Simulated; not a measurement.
# RbInP₂O₇: Field gradients at the nuclei

The cell is a refined structure from the COD, ions relaxed with PBE at fixed cell.

```cif
data_RbInP2O7
_symmetry_space_group_name_H-M 'P2_1/c'
_symmetry_Int_Tables_number 14
_cell_length_a 7.5523
_cell_length_b 10.4201
_cell_length_c 8.5026
_cell_angle_alpha 90.000
_cell_angle_beta 105.433
_cell_angle_gamma 90.000
loop_
_atom_site_label
_atom_site_type_symbol
_atom_site_symmetry_multiplicity
_atom_site_Wyckoff_symbol
_atom_site_fract_x
_atom_site_fract_y
_atom_site_fract_z
Rb Rb 4 e 0.3151 0.1873 0.4502
In In 4 e 0.7350 0.0984 0.2592
P9 P 4 e 0.6349 0.0961 0.8263
P13 P 4 e 0.9427 0.1384 0.6908
O17 O 4 e 0.5162 0.9929 0.7189
O21 O 4 e 0.8455 0.0694 0.8188
O25 O 4 e 0.9569 0.2828 0.7290
O29 O 4 e 0.5760 0.2292 0.7525
O33 O 4 e 0.1396 0.0862 0.7332
O37 O 4 e 0.8247 0.1014 0.5224
O41 O 4 e 0.6356 0.0882 0.0030
```

One atom of each set is listed.

Computed with an electronic-structure code: DFT, PBE, plane waves and PAW, scalar-relativistic, 420 eV cutoff, Γ-centred 3×2×3 k-points, Fermi–Dirac smearing 0.02 eV.

V_zz is the principal component of the electric field gradient with the largest magnitude, η = (V_xx − V_yy)/V_zz and C_Q = eQV_zz/h. ν_Q = 3|C_Q|/[2I(2I − 1)].

⁸⁵Rb: I = 5/2, Q = 276.0 mb; 113In: I = 9/2, Q = 761.0 mb; O-17: I = 5/2, Q = -25.58 mb. Quadrupole moments are those of Pyykkö's year-2017 table.

(1) Give the quadrupolar parameters of the distinct sites.

## Answers

(1) 

```csv
site,atoms,first shell,C_Q (MHz),η,ν_Q (MHz)
Rb,4,10 O at 2.83–3.52 Å; also 2 O at 3.84–4.01 Å,-24.1,0.07,3.61
In,4,6 O at 2.11–2.17 Å,-48.2,0.23,2.01
O17,4,"1 P at 1.54 Å, 1 In at 2.17 Å, angle 130°; also 2 Rb at 2.86–3.13 Å",-6.02,0.40,0.903
O21,4,"2 P at 1.63 Å, angle 125°",-7.87,0.57,1.18
O25,4,"1 P at 1.54 Å, 1 In at 2.15 Å, angle 125°; also 1 Rb at 2.87 Å",-5.98,0.46,0.897
O29,4,"1 P at 1.54 Å, 1 In at 2.15 Å, angle 130°; also 2 Rb at 2.83–3.04 Å",-5.72,0.47,0.858
O33,4,"1 P at 1.53 Å, 1 In at 2.14 Å, angle 136°; also 2 Rb at 3.07–3.22 Å",-6.15,0.36,0.922
O37,4,"1 P at 1.52 Å, 1 In at 2.16 Å, angle 157°; also 1 Rb at 3.22 Å",-6.76,0.11,1.01
O41,4,"1 P at 1.50 Å, 1 In at 2.11 Å, angle 159°; also 1 Rb at 3.31 Å",-6.88,0.20,1.03
```

At O25, O29, O33 and O37 V_zz points along the shorter of its two bonds, to P (within 12°) in each case. At O21 V_zz runs parallel to the line that joins its two neighbours (within 1°). At O41 V_zz points along the line of its two bonds (within 5°).

P has no stable isotope with a ground-state quadrupole moment in the table, so these sites are left out.

Without spin–orbit coupling (the program notes it for In and Rb) the gradients can shift by some per cent, and by up to a factor of two, as the program warns.

Timing: the run behind this (44 atoms in its input) needed 3.9 min of wall time on 4 threads of Arm Neoverse V1, with a peak memory of 3.1 GiB. The command was `dft run input.yaml --threads 4 --pin off --max-ram 8192MiB --backend cpu --events-out ev --progress --plain --runs-dir out`. The host was shared with other jobs. The program was a development build.
